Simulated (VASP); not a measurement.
## NbRu under changes of volume

One of the cells (15.440 Å³/atom); the others are scaled copies at fixed shape and fractional positions:

```
CELL_PARAMETERS angstrom
3.01780 0.00000 0.00000
0.00000 3.01780 0.00000
0.00000 0.00000 3.39080
ATOMIC_POSITIONS crystal
Ru 0.50000 0.50000 0.50000
Nb 0.00000 0.00000 0.00000
```

| Quantity | Value |
| --- | --- |
| Program | VASP 6.6.1 |
| Functional | PBEsol |
| Potentials or basis | VASP PAW PBE potentials, release 64 (Ru_pv, Nb_sv) |
| Cutoff | 520 eV |
| k mesh | 8 × 8 × 8 |
| Occupations | fermi-dirac, width 0.05 eV |
| Spin | no spin polarisation |

| volume (Å³/atom) | energy over the lowest point (meV/atom) | pressure (GPa) |
| --- | --- | --- |
| 14.823 | 21.65 | 11.5 |
| 15.131 | 5.32 | 5.3 |
| 15.440 | 0.00 | 0.0 |
| 15.749 | ? | ? |
| 16.058 | 18.07 | -9.2 |

**Question.** What does the run at 15.749 Å³/atom give?

**Answer.** Energy over the lowest point 4.59 meV/atom; pressure -4.9 GPa.

Worked out: A Birch-Murnaghan fit of order 2 (a polynomial in V^(-2/3)) to the other rows has its minimum at 15.45 Å³/atom with B0 = V·E''(V) = 257 GPa at fixed shape and positions, which overstates the stiffness. It gives 4.53 meV/atom at 15.749 Å³/atom, against the run's 4.59, and -dE/dV = -4.8 GPa, against -4.9.

Energies are extrapolated to zero smearing.

Caveats: the PAW data sets were made with another functional, which shifts forces and pressure a little.

Run times: 5 timed runs behind this (PBEsol equation of state; inputs of 2 atoms) took 40 to 45 s of wall time each (median 42 s), on one MPI rank of AMD EPYC 9R45 (Zen 5). Launch command: `mpirun -np 1 vasp_std > vasp.out`. The hosts were shared with other jobs, which can slow a run.
